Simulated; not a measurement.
# GaN: a point defect seen from the nuclei (C on an N site)

Wanted: the field gradients around C on an N site in GaN, cell charge -1, before and after the neighbours move. The cell is a supercell built from a structure deposited in the COD (the entry's cell lengths or inner coordinates differ somewhat from later room-temperature determinations). Planned: a single point, then a relaxation, then a check of xc_grid with xc.

The COD entry's cell or inner coordinates are ideal or old and differ from later refinements, so a difference from it is no clean test against experiment.

Program: an electronic-structure code. Level of theory: DFT, PBE, plane-wave PAW, default files, scalar-relativistic, as far as a step names no other. These are calculated values, not measurements.

### Step 1. The starting structure

The structure is triclinic, space group P1 (No. 1). Conventional cell: a = 6.360 Å, b = 8.413 Å, c = 10.332 Å, α = 90.00°, β = 90.00°, γ = 100.89°. Ga (site symmetry 1) is surrounded by 1 C at 1.94 Å and 3 N at 1.95 Å. Ga (site symmetry 1) is surrounded by 4 N at 1.94 to 1.95 Å. Only part of the 48 independent sites is listed.

Structure file:

```cif
data_structure
_symmetry_space_group_name_H-M 'P1'
_symmetry_Int_Tables_number 1
_cell_length_a 6.3600
_cell_length_b 8.4135
_cell_length_c 10.3320
_cell_angle_alpha 90.000
_cell_angle_beta 90.000
_cell_angle_gamma 100.893
_cell_volume 542.90
loop_
_atom_site_label
_atom_site_type_symbol
_atom_site_symmetry_multiplicity
_atom_site_Wyckoff_symbol
_atom_site_fract_x
_atom_site_fract_y
_atom_site_fract_z
_atom_site_occupancy
Ga1 Ga 1 a 0.94444 0.77778 0.00000 1
Ga2 Ga 1 a 0.94444 0.77778 0.50000 1
Ga3 Ga 1 a 0.61111 0.44444 0.00000 1
Ga4 Ga 1 a 0.61111 0.44444 0.50000 1
Ga5 Ga 1 a 0.27778 0.11111 0.00000 1
Ga6 Ga 1 a 0.27778 0.11111 0.50000 1
Ga7 Ga 1 a 0.44444 0.77778 0.00000 1
Ga8 Ga 1 a 0.44444 0.77778 0.50000 1
Ga9 Ga 1 a 0.11111 0.44444 0.00000 1
Ga10 Ga 1 a 0.11111 0.44444 0.50000 1
Ga11 Ga 1 a 0.77778 0.11111 0.00000 1
Ga12 Ga 1 a 0.77778 0.11111 0.50000 1
Ga13 Ga 1 a 0.22222 0.88889 0.75000 1
Ga14 Ga 1 a 0.22222 0.88889 0.25000 1
Ga15 Ga 1 a 0.88889 0.55556 0.75000 1
Ga16 Ga 1 a 0.88889 0.55556 0.25000 1
Ga17 Ga 1 a 0.55556 0.22222 0.75000 1
Ga18 Ga 1 a 0.55556 0.22222 0.25000 1
Ga19 Ga 1 a 0.72222 0.88889 0.75000 1
Ga20 Ga 1 a 0.72222 0.88889 0.25000 1
Ga21 Ga 1 a 0.38889 0.55556 0.75000 1
Ga22 Ga 1 a 0.38889 0.55556 0.25000 1
Ga23 Ga 1 a 0.05556 0.22222 0.75000 1
Ga24 Ga 1 a 0.05556 0.22222 0.25000 1
C1 C 1 a 0.94444 0.77778 0.81250 1
N1 N 1 a 0.94444 0.77778 0.31250 1
N2 N 1 a 0.61111 0.44444 0.81250 1
N3 N 1 a 0.61111 0.44444 0.31250 1
N4 N 1 a 0.27778 0.11111 0.81250 1
N5 N 1 a 0.27778 0.11111 0.31250 1
N6 N 1 a 0.44444 0.77778 0.81250 1
N7 N 1 a 0.44444 0.77778 0.31250 1
N8 N 1 a 0.11111 0.44444 0.81250 1
N9 N 1 a 0.11111 0.44444 0.31250 1
N10 N 1 a 0.77778 0.11111 0.81250 1
N11 N 1 a 0.77778 0.11111 0.31250 1
N12 N 1 a 0.22222 0.88889 0.56250 1
N13 N 1 a 0.22222 0.88889 0.06250 1
N14 N 1 a 0.88889 0.55556 0.56250 1
N15 N 1 a 0.88889 0.55556 0.06250 1
N16 N 1 a 0.55556 0.22222 0.56250 1
N17 N 1 a 0.55556 0.22222 0.06250 1
N18 N 1 a 0.72222 0.88889 0.56250 1
N19 N 1 a 0.72222 0.88889 0.06250 1
N20 N 1 a 0.38889 0.55556 0.56250 1
N21 N 1 a 0.38889 0.55556 0.06250 1
N22 N 1 a 0.05556 0.22222 0.56250 1
N23 N 1 a 0.05556 0.22222 0.06250 1
```

Atom 25 of the input is the impurity.

### Step 2. First run, atoms as given

input.yaml

```yaml
crystal:
  lattice:
    - [6.36, 0.0, 0.0]
    - [-4.77, 8.261882352, 0.0]
    - [0.0, 0.0, 10.332]
  atoms:
    - { symbol: Ga, position: [0.1666666666, 0.2222222222, 0.0] }
    - { symbol: Ga, position: [0.1666666666, 0.2222222222, 0.5] }
    - { symbol: Ga, position: [0.1666666666, 0.5555555556, 0.0] }
    - { symbol: Ga, position: [0.1666666666, 0.5555555556, 0.5] }
    - { symbol: Ga, position: [0.1666666666, 0.8888888889, 0.0] }
    - { symbol: Ga, position: [0.1666666666, 0.8888888889, 0.5] }
    - { symbol: Ga, position: [0.6666666666, 0.2222222222, 0.0] }
    - { symbol: Ga, position: [0.6666666666, 0.2222222222, 0.5] }
    - { symbol: Ga, position: [0.6666666666, 0.5555555556, 0.0] }
    - { symbol: Ga, position: [0.6666666666, 0.5555555556, 0.5] }
    - { symbol: Ga, position: [0.6666666666, 0.8888888889, 0.0] }
    - { symbol: Ga, position: [0.6666666666, 0.8888888889, 0.5] }
    - { symbol: Ga, position: [0.3333333334, 0.1111111111, 0.25] }
    - { symbol: Ga, position: [0.3333333334, 0.1111111111, 0.75] }
    - { symbol: Ga, position: [0.3333333334, 0.4444444444, 0.25] }
    - { symbol: Ga, position: [0.3333333334, 0.4444444444, 0.75] }
    - { symbol: Ga, position: [0.3333333334, 0.7777777778, 0.25] }
    - { symbol: Ga, position: [0.3333333334, 0.7777777778, 0.75] }
    - { symbol: Ga, position: [0.8333333334, 0.1111111111, 0.25] }
    - { symbol: Ga, position: [0.8333333334, 0.1111111111, 0.75] }
    - { symbol: Ga, position: [0.8333333334, 0.4444444444, 0.25] }
    - { symbol: Ga, position: [0.8333333334, 0.4444444444, 0.75] }
    - { symbol: Ga, position: [0.8333333334, 0.7777777778, 0.25] }
    - { symbol: Ga, position: [0.8333333334, 0.7777777778, 0.75] }
    - { symbol: C, position: [0.1666666666, 0.2222222222, 0.1875] }
    - { symbol: "N", position: [0.1666666666, 0.2222222222, 0.6875] }
    - { symbol: "N", position: [0.1666666666, 0.5555555556, 0.1875] }
    - { symbol: "N", position: [0.1666666666, 0.5555555556, 0.6875] }
    - { symbol: "N", position: [0.1666666666, 0.8888888889, 0.1875] }
    - { symbol: "N", position: [0.1666666666, 0.8888888889, 0.6875] }
    - { symbol: "N", position: [0.6666666666, 0.2222222222, 0.1875] }
    - { symbol: "N", position: [0.6666666666, 0.2222222222, 0.6875] }
    - { symbol: "N", position: [0.6666666666, 0.5555555556, 0.1875] }
    - { symbol: "N", position: [0.6666666666, 0.5555555556, 0.6875] }
    - { symbol: "N", position: [0.6666666666, 0.8888888889, 0.1875] }
    - { symbol: "N", position: [0.6666666666, 0.8888888889, 0.6875] }
    - { symbol: "N", position: [0.3333333334, 0.1111111111, 0.4375] }
    - { symbol: "N", position: [0.3333333334, 0.1111111111, 0.9375] }
    - { symbol: "N", position: [0.3333333334, 0.4444444444, 0.4375] }
    - { symbol: "N", position: [0.3333333334, 0.4444444444, 0.9375] }
    - { symbol: "N", position: [0.3333333334, 0.7777777778, 0.4375] }
    - { symbol: "N", position: [0.3333333334, 0.7777777778, 0.9375] }
    - { symbol: "N", position: [0.8333333334, 0.1111111111, 0.4375] }
    - { symbol: "N", position: [0.8333333334, 0.1111111111, 0.9375] }
    - { symbol: "N", position: [0.8333333334, 0.4444444444, 0.4375] }
    - { symbol: "N", position: [0.8333333334, 0.4444444444, 0.9375] }
    - { symbol: "N", position: [0.8333333334, 0.7777777778, 0.4375] }
    - { symbol: "N", position: [0.8333333334, 0.7777777778, 0.9375] }
total_charge: -1
kpoints:
  mp_grid: { grid: [4, 3, 2] }
scf:
  occupations: { method: fermi_dirac, width: 0.01 }
hamiltonian:
  xc: pbe
  pseudopotentials: { kind: paw }
output:
  forces: true
  stress: true
  populations: true
  efg:
    quadrupole_moments_barn: { Ga: 0.107, "N": 0.02044 }
    contact_densities: true
  write_density: true
  write_potential: true
  elf: true
  volumetric_format: npy
```

On the command line:

```
dft run input.yaml --threads 4 --pin off --max-ram 8192MiB --backend cpu --events-out ev --progress --plain --runs-dir out
```

Log:

```text
Warning: RAYON_NUM_THREADS=4 ignored (pool sized by the plan → 4); use --threads N
Engine: dft, x86_64-unknown-linux-gnu
Pseudopotentials: kind: paw
Pseudopotential: Ga, paw, valence charge 13, recommended cutoff 420 eV (normal), Ga.paw
Pseudopotential: C, paw, valence charge 4, recommended cutoff 420 eV (normal), C.paw
Pseudopotential: N, paw, valence charge 5, recommended cutoff 420 eV (normal), N.paw
Functional definition: PBE
  parameter kappa = 0.804
  parameter beta = 0.06672455060314922
  exchange = pbe_x(kappa = kappa, mu = beta*pi^2/3)
  correlation = pbe_c(beta = beta)
Crystal: 48 atoms, lattice volume = 542.901 Å³
Basis set: ecut = 420 eV, 10583 PW (Γ), exchange–correlation on 90×128×144 points (8 copies of the dense FFT grid, shifted against one another)
Bands: 264, of which v1, the nominal top of the filled ones, is band 216 counted from 1 (215 counted from 0)
Symmetry: 1 space group operations
Space group: P1 (ITA 1), of the structure as read, at distance tolerance 8.2e-5 Å
k-points: 14 of 24 (time reversal used)
Non-local potential: Ga, projectors of the file, l = 0: 2, l = 1: 2, l = 2: 3, l = 3: 1
Non-local potential: C, projectors of the file, l = 0: 2, l = 1: 2, l = 2: 1
Non-local potential: N, projectors of the file, l = 0: 2, l = 1: 2, l = 2: 1
PAW form: soft (Blöchl's): semilocal exchange-correlation on the pseudo side does not see the compensation charge
PAW one-centre angular grid: Ga, 590 points (default); XC on 64 Gauss nodes
PAW one-centre angular grid: C, 110 points (default); XC on 64 Gauss nodes
PAW one-centre angular grid: N, 110 points (default); XC on 64 Gauss nodes
Initial density: superposition of atomic densities (neutral atoms scaled as one to the charged cell's electrons: chi_scale 0, normalization atom), corrected by the library's trained network
Initial wavefunctions: pseudopotential atomic-orbital guess
Functional: x = pbe(κ = 0.804, μ = 0.2195149727645171), c = pbe(β = 0.06672455060314922)
SCF iter   1: F=—  HF=-99882.819762 eV  |F-HF|=—  |Δ(HF+E_count)|=         —  Δρ=1.08e-2  dr2=3.75e-1  ethr=1.77e-3  ⟨swp⟩=6.0  Hψ=13534  notcnv=0  defer=2
preconditioner: auto → Resta (q_TF=auto, 2.626 Å⁻¹)  ε∞=5.1  [insulator: Δε(μ)=1.209 eV  Ē_g=16.437 eV  σ=0.010 eV  W_gap=1.00  n_scr=166 (ndim 8)  ℏωp=33.1 eV  f_vac=0.008  D(μ)=0.00/eV (n_scr^D=0)  ε∞_Penn≈5.1]
SCF iter   2: F=—  HF=-99882.685935 eV  |F-HF|=—  |Δ(HF+E_count)|=   1.34e-1  Δρ=3.52e-3  dr2=5.27e-2  ethr=8.67e-5  ⟨swp⟩=2.0  Hψ=7047  notcnv=0  defer=583
SCF iter   3: F=—  HF=-99882.660199 eV  |F-HF|=—  |Δ(HF+E_count)|=   2.57e-2  Δρ=1.60e-3  dr2=1.44e-2  ethr=1.22e-5  ⟨swp⟩=2.0  Hψ=6152  notcnv=0  defer=583
[... 3 lines left out ...]
SCF iter   7: F=—  HF=-99882.658681 eV  |F-HF|=—  |Δ(HF+E_count)|=   4.14e-5  Δρ=3.09e-5  dr2=5.42e-6  ethr=3.38e-9  ⟨swp⟩=2.0  Hψ=6179  notcnv=0  defer=583
SCF iter   8: F=—  HF=-99882.658681 eV  |F-HF|=—  |Δ(HF+E_count)|=   5.42e-7  Δρ=6.31e-6  dr2=1.73e-7  ethr=1.26e-9  ⟨swp⟩=2.0  Hψ=6138  notcnv=0  defer=583
SCF iter   9: F=-99882.658681 eV  HF=-99882.658681 eV  |F-HF|=7.64e-9  |Δ(HF+E_count)|=   1.58e-7  Δρ=2.48e-6  dr2=3.45e-8  ethr=2.31e-11  ⟨swp⟩=14.2  Hψ=26580  notcnv=0
SCF 1 converged in 9 iterations: F = -99882.658681 eV  dr2 = 3.45e-8
SCF converged after 9 iterations
Free energy (F): -99882.658681 eV
Harris-Foulkes:  -99882.658681 eV  (|F-HF|=7.64e-9)
Internal energy: -99882.658681 eV  (E = F + TS)
E sigma→0 (E₀):  -99882.658681 eV
Fermi energy:    11.342111 eV
--- Per-component energies (eV) ---
[... 15 lines left out ...]
--- Forces (eV/Å), atoms counted from 1 ---
  atom   1  Ga     0.00248886    -0.03387852     0.97570199
  atom   2  Ga     0.00322339    -0.03725958    -0.67282543
  atom   3  Ga     0.13911076    -0.15561745     0.15876636
  atom   4  Ga     0.13771849    -0.08334778    -0.29127499
  atom   5  Ga    -0.03080771     0.25292968     0.15866363
  atom   6  Ga     0.02991020     0.21809916    -0.29036999
[... 42 lines left out ...]
  max |Σ_I F_I| component: 5.25e-6 eV/Å
[... 49 lines left out ...]
            electrostatic potential = -4134.526568 V   contact ρ = 187399.874948 e/Å³
  atom  23  Ga V_zz =    +0.577284   η = 0.5703   by run symmetry: allowed   C_q = +1.4936 MHz
            electrostatic potential = -4134.814845 V   contact ρ = 187400.030450 e/Å³
  atom  24  Ga V_zz =    -0.466826   η = 0.1236   by run symmetry: allowed   C_q = -1.2078 MHz
            electrostatic potential = -4134.504183 V   contact ρ = 187399.865505 e/Å³
  atom  25  C  V_zz =    -0.234355   η = 0.7967   by run symmetry: allowed
            electrostatic potential = -420.919120 V   contact ρ = 867.272448 e/Å³
  atom  26  N  V_zz =    -0.149585   η = 0.3748   by run symmetry: allowed   C_q = -0.0739 MHz
            electrostatic potential = -518.070908 V   contact ρ = 1413.889871 e/Å³
  atom  27  N  V_zz =    -0.930180   η = 0.5564   by run symmetry: allowed   C_q = -0.4597 MHz
            electrostatic potential = -518.463680 V   contact ρ = 1413.953690 e/Å³
  atom  28  N  V_zz =    +0.097086   η = 0.9477   by run symmetry: allowed   C_q = +0.0480 MHz
            electrostatic potential = -518.031061 V   contact ρ = 1413.896679 e/Å³
  atom  29  N  V_zz =    -0.962510   η = 0.5048   by run symmetry: allowed   C_q = -0.4757 MHz
            electrostatic potential = -518.463019 V   contact ρ = 1413.947726 e/Å³
  atom  30  N  V_zz =    +0.124826   η = 0.7109   by run symmetry: allowed   C_q = +0.0617 MHz
            electrostatic potential = -518.030216 V   contact ρ = 1413.895492 e/Å³
  atom  31  N  V_zz =    -1.715420   η = 0.1597   by run symmetry: allowed   C_q = -0.8478 MHz
            electrostatic potential = -518.689765 V   contact ρ = 1413.914066 e/Å³
  atom  32  N  V_zz =    -0.185349   η = 0.6205   by run symmetry: allowed   C_q = -0.0916 MHz
            electrostatic potential = -518.091938 V   contact ρ = 1413.906613 e/Å³
  atom  33  N  V_zz =    -0.855849   η = 0.5436   by run symmetry: allowed   C_q = -0.4230 MHz
            electrostatic potential = -518.426335 V   contact ρ = 1413.948065 e/Å³
  atom  34  N  V_zz =    +0.093224   η = 0.9692   by run symmetry: allowed   C_q = +0.0461 MHz
            electrostatic potential = -518.031847 V   contact ρ = 1413.896153 e/Å³
  atom  35  N  V_zz =    -0.894010   η = 0.4718   by run symmetry: allowed   C_q = -0.4419 MHz
            electrostatic potential = -518.423938 V   contact ρ = 1413.936819 e/Å³
  atom  36  N  V_zz =    +0.128742   η = 0.7266   by run symmetry: allowed   C_q = +0.0636 MHz
            electrostatic potential = -518.031113 V   contact ρ = 1413.893682 e/Å³
  atom  37  N  V_zz =    -0.765048   η = 0.2708   by run symmetry: allowed   C_q = -0.3781 MHz
            electrostatic potential = -518.358106 V   contact ρ = 1413.969725 e/Å³
  atom  38  N  V_zz =    -0.750695   η = 0.2279   by run symmetry: allowed   C_q = -0.3710 MHz
            electrostatic potential = -518.360530 V   contact ρ = 1413.954815 e/Å³
  atom  39  N  V_zz =    -0.733909   η = 0.1907   by run symmetry: allowed   C_q = -0.3627 MHz
            electrostatic potential = -518.317563 V   contact ρ = 1413.969547 e/Å³
  atom  40  N  V_zz =    -0.762955   η = 0.1569   by run symmetry: allowed   C_q = -0.3771 MHz
            electrostatic potential = -518.318828 V   contact ρ = 1413.952501 e/Å³
  atom  41  N  V_zz =    +0.081041   η = 0.3921   by run symmetry: allowed   C_q = +0.0401 MHz
            electrostatic potential = -518.113728 V   contact ρ = 1413.885183 e/Å³
  atom  42  N  V_zz =    +0.152898   η = 0.7622   by run symmetry: allowed   C_q = +0.0756 MHz
            electrostatic potential = -518.115145 V   contact ρ = 1413.893717 e/Å³
  atom  43  N  V_zz =    -0.766510   η = 0.2847   by run symmetry: allowed   C_q = -0.3788 MHz
            electrostatic potential = -518.354201 V   contact ρ = 1413.968756 e/Å³
  atom  44  N  V_zz =    -0.757149   η = 0.2457   by run symmetry: allowed   C_q = -0.3742 MHz
            electrostatic potential = -518.356408 V   contact ρ = 1413.953692 e/Å³
  atom  45  N  V_zz =    -0.058344   η = 0.2157   by run symmetry: allowed   C_q = -0.0288 MHz
            electrostatic potential = -518.135127 V   contact ρ = 1413.872278 e/Å³
  atom  46  N  V_zz =    +0.151664   η = 0.2756   by run symmetry: allowed   C_q = +0.0750 MHz
            electrostatic potential = -518.135139 V   contact ρ = 1413.872872 e/Å³
  atom  47  N  V_zz =    +0.075253   η = 0.3375   by run symmetry: allowed   C_q = +0.0372 MHz
            electrostatic potential = -518.104387 V   contact ρ = 1413.878283 e/Å³
  atom  48  N  V_zz =    +0.147691   η = 0.8508   by run symmetry: allowed   C_q = +0.0730 MHz
            electrostatic potential = -518.104743 V   contact ρ = 1413.881771 e/Å³
--- Band table (eV; the first three rows and the last of 14) ---
[... 4 lines left out ...]
--- Löwdin populations: 48 sites ---
  site symbol       q [e]
[... 48 lines left out ...]
  spilling = 0.002078 (of n_electrons = 432.000000)
```

Wall time 36 s (4 threads of AMD EPYC 9R45 (Zen 5), shared host); peak memory 3.6 GiB.

State: gap on the mesh 1.09 eV, largest force 1.150 eV/Å, pressure 7.4 GPa.

The printed gradients, by site: 11 of 48, those nearest the defect, the farthest of each element and the two largest gradients.

```
site  atoms  distance from the defect (Å)  V_zz (10²¹ V/m²)     η     C_Q (MHz)
   C     25                          0.00             -0.23  0.80             –
 Ga1      1                          1.94             -7.96  0.01  -20.6 (⁷¹Ga)
Ga15     15                          1.95             -7.48  0.03  -19.3 (⁷¹Ga)
Ga19     19                          1.95             -7.32  0.16  -18.9 (⁷¹Ga)
Ga13     13                          1.95             -7.30  0.15  -18.9 (⁷¹Ga)
 N39     39                          3.17             -0.73  0.19  -0.363 (¹⁴N)
 N40     40                          3.17             -0.76  0.16  -0.377 (¹⁴N)
 N43     43                          3.17             -0.77  0.28  -0.379 (¹⁴N)
 N44     44                          3.17             -0.76  0.25  -0.374 (¹⁴N)
 N32     32                          6.07             -0.19  0.62  -0.092 (¹⁴N)
Ga18     18                          6.64             -0.50  0.10  -1.28 (⁷¹Ga)
```

C_Q = eQV_zz/h, which is 24.18 MHz for Q = 1 b and V_zz = 10²¹ V/m²; η = (V_xx − V_yy)/V_zz. Nuclear quadrupole moments: year-2017 set (Pyykkö). A dash under C_Q marks elements without a common quadrupolar isotope.

Direction of the V_zz axis (Cartesian unit vector):

```
site  atom      x      y      z
 Ga1     1   0.00   0.01   1.00
 Ga2     2   0.01  -0.18   0.98
 Ga3     3  -0.18   0.10   0.98
 Ga4     4   0.93  -0.34  -0.16
 Ga5     5  -0.01  -0.29   0.96
 Ga6     6   0.08   0.97  -0.25
 Ga7     7   0.00   0.14   0.99
 Ga9     9   0.19   0.12   0.97
Ga10    10   0.93   0.33   0.16
```

Density in a lattice plane of the grid's cell (edges 9.54 and 10.33 Å, at 0.167 of the third edge), which holds Ga and C and N.

Ten even steps from '0' (0.07 e/Å³) to '9' (44.97 e/Å³):
```
0000010000000000000000
0000000000000000000000
0000000000000000000000
0000000000000000000000
0000000000000000000000
0000000000000000000000
0000000000000000000000
0000000000000000000000
0000010000000000000000
0000291000009300000560
0000000000000000000000
0000000000000000000000
0000000000000000000000
0000000000000000000000
0000000000000000000000
0000000000000000000000
0000000000000000000000
0000000000000000000000
0000010000000000000000
0000291000009300000560
```
Columns run along the first of these edges and rows up along the second, over one cell in 22 and 20 even steps from the bottom left corner. Atoms in the plane (fractional): Ga at (0.22, 0.00), Ga at (0.22, 0.50), Ga at (0.56, 0.00), Ga at (0.56, 0.50), Ga at (0.89, 0.00), Ga at (0.89, 0.50), C at (0.22, 0.19), N at (0.22, 0.69), N at (0.56, 0.19), N at (0.56, 0.69), N at (0.89, 0.19), N at (0.89, 0.69).

ELF in the same plane.

Ten even steps from ' ' (0.03) to '@' (0.81):
```
++%%##--..  ..--####==::  ..::**%%**::....::
++****--......==****==::....--****++::....::
::--::..      ..::--..        ::--::        
........----::........::----::......::----::
--::::**@@@@@@==::::==@@@@@@**::::::##@@@@%%
++..--%%##..@@%%::::##@@::**@@--..==@@====@@
++..::%%@@##@@##....**@@##@@%%--..==@@%%%%@@
..    --**##++--    ::++****==..  ..==****++
......::..  ..........::  ..::......::....::
--++==::  ::  ::++++--  ..  ::==++--..    ..
++####--..  ..--####==::  ..::**%%**::....::
++****--......--****==::....--****++::....::
..::::        ..::::..        ::--::        
....::--======--::....::----::..::..::----::
::::--##@@%%@@**--::==@@@@@@**::::--##@@@@%%
==::==@@**  %%%%--::**@@::**@@--..==@@====@@
==..==%%%%**%%%%--..**@@##@@%%--..==@@%%%%@@
..  ..++##%%##++..  ::++##**==..  ..++****++
......::::..::::......::  ..::......::....::
--++==::  ::  ::==++::  ..  ::==++--..    ..
```
Columns run along the first of these edges and rows up along the second, over one cell in 22 and 20 even steps from the bottom left corner. Atoms in the plane (fractional): Ga at (0.22, 0.00), Ga at (0.22, 0.50), Ga at (0.56, 0.00), Ga at (0.56, 0.50), Ga at (0.89, 0.00), Ga at (0.89, 0.50), C at (0.22, 0.19), N at (0.22, 0.69), N at (0.56, 0.19), N at (0.56, 0.69), N at (0.89, 0.19), N at (0.89, 0.69).

Both are smooth fields of the valence electrons: close to the nuclei they are not physical.

Outside the cores ELF peaks at 0.86 on the N–Ga line, 0.6 Å from N; 0.85 in the shell around N, 0.6 Å from N; 0.84 on the C–Ga line, 0.7 Å from C.

[end of part 1 of 3]
